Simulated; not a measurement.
## WS2 (Tungstenite): equation of state with RPBE+D3(BJ)

The system is WS2 (Tungstenite).

```xyz
6
Lattice="3.1800 0.0000 0.0000 -1.5900 2.7540 0.0000 0.0000 0.0000 12.5000" Properties=species:S:1:pos:R:3 pbc="T T T"
W     1.5900    0.9180    9.3750
W     0.0000    1.8360    3.1250
S     1.5900    0.9180    4.6875
S     0.0000    1.8360   10.9375
S     1.5900    0.9180    1.5625
S     0.0000    1.8360    7.8125
```

```
Program             : unnamed code
Task                : equation of state
Functional          : RPBE
Dispersion          : D3(BJ)
Potentials or basis : built-in PAW
Cutoff              : 420 eV
Density cutoff      : 1680 eV
k mesh              : 10 × 10 × 3
Occupations         : fermi-dirac, width 0.05 eV
Spin                : no spin polarisation
```

The equilibrium volume is 16.75 Å³/atom (rough: see the caveat) and the bulk modulus at fixed shape and positions is 198 GPa (rough).

Energy against volume, from the lowest point:
| volume (Å³/atom) | energy (meV/atom) |
| --- | --- |
| 17.150 | 0.00 |
| 17.515 | 14.26 |
| 17.880 | 36.24 |
| 18.245 | 65.10 |
| 18.610 | 100.10 |
| 18.975 | 140.55 |
| 19.340 | 185.86 |

All runs of the series together: 27 s on 2 threads of Intel(R) Xeon(R) Platinum 8259CL CPU @ 2.50GHz (Skylake/Cascade Lake) (shared host).

Caveat: the potentials were made for another functional, which shifts forces and pressure; the minimum lies near or beyond the end of the volumes run; the cell was scaled at fixed shape and fractional positions, which overstates the stiffness of a crystal with free parameters, most of all of layers and chains. Spin-orbit coupling is left out, which matters for the levels of W.
